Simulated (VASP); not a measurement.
Write the native input for VASP 6.6.1 that does the following.

- Task: relaxation of cell and atoms
- Functional: LDA
- Potentials or basis: VASP PAW LDA potentials, release 64 (Te, Pd)
- Cutoff: 600 eV
- k mesh: 6 × 6 × 4
- Occupations: fermi-dirac, width 0.05 eV
- Spin: no spin polarisation
- Ladder: gaps
- Further INCAR settings: ALGO = Normal; EDIFF = 1e-06; IBRION = 2; EDIFFG = -0.02; NSW = 40; ISIF = 3

The structure of TePd lies in POSCAR:

```
TePd
1.0
    4.1521000000      0.0000000000      0.0000000000
   -2.0760500000      3.5958240791      0.0000000000
    0.0000000000      0.0000000000      5.6719000000
Te Pd
2 2
Direct
    0.6666666667      0.3333333333      0.7500000000
    0.3333333333      0.6666666667      0.2500000000
    0.0000000000      0.0000000000      0.5000000000
    0.0000000000      0.0000000000      0.0000000000
```

One way to write it, as run:

INCAR

```
PREC = Accurate
ENCUT = 600
EDIFF = 1E-6
ISMEAR = -1
SIGMA = 0.05
LREAL = False
LASPH = True
NELM = 100
ALGO = Normal
ISIF = 3
LWAVE = False
LCHARG = False
GGA = CA
IBRION = 2
NSW = 40
EDIFFG = -0.02
KPAR = 2
```

KPOINTS

```
Automatic mesh
0
Gamma
  6 6 4
```

Potentials or basis: VASP PAW LDA potentials, release 64 (Te, Pd).

The run is started by

```console
$ cat potpaw_LDA.64/Te/POTCAR potpaw_LDA.64/Pd/POTCAR > POTCAR
$ mpirun -np 2 vasp_std > vasp.out
```

It gave:

```json
{"Relaxed volume": "20.56 Å³/atom", "Relaxed cell": "a = 4.134 Å, b = 4.134 Å, c = 5.557 Å, α = 90.00°, β = 90.00°, γ = 120.00°", "Space group after relaxing (to 0.05 Å)": "P6_3/mmc (No. 194)", "Energy gained by relaxing": "7.6 meV/atom", "Ionic steps": "6", "Pressure after relaxing": "-0.1 GPa", "Band gap on the k mesh": "none (metal or under the smearing width)"}
```

Run time: 110 s on 2 MPI ranks on Intel(R) Xeon(R) Platinum 8488C (Sapphire Rapids) (shared host), peak memory 0.2 GiB a rank.
